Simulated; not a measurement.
Crystal: AlRh.

```
CELL_PARAMETERS angstrom
2.97732 0.00000 0.00000
0.00000 2.97732 0.00000
0.00000 0.00000 2.97732
ATOMIC_POSITIONS crystal
Rh 0.50000 0.50000 0.50000
Al 0.00000 0.00000 0.00000
```

The cell comes from a database or a generator and needn't be the stable form of this composition.

Base run:

- Program: an electronic-structure code
- Functional: LDA
- Potentials or basis: all-electron LAPW, scalar-relativistic
- Cutoff: 246 eV (chosen from the basis error)
- Basis error allowed: 0.001 eV/atom
- k mesh: 9 × 9 × 9
- Occupations: fermi-dirac, width 0.05 eV
- Spin: no spin polarisation

Its results: pressure -6.2 GPa.

Task: The run is repeated on the same cell with these changes: functional from LDA to r2SCAN. What comes out?

Result: Pressure 0.2 GPa.

Timing: of two timed runs behind this (inputs of 2 atoms), the shorter needed 8.2 s of wall time and the longer 11 s, on one thread of Arm Neoverse V2. The hosts were shared, so the times are rough. The program was a development build.
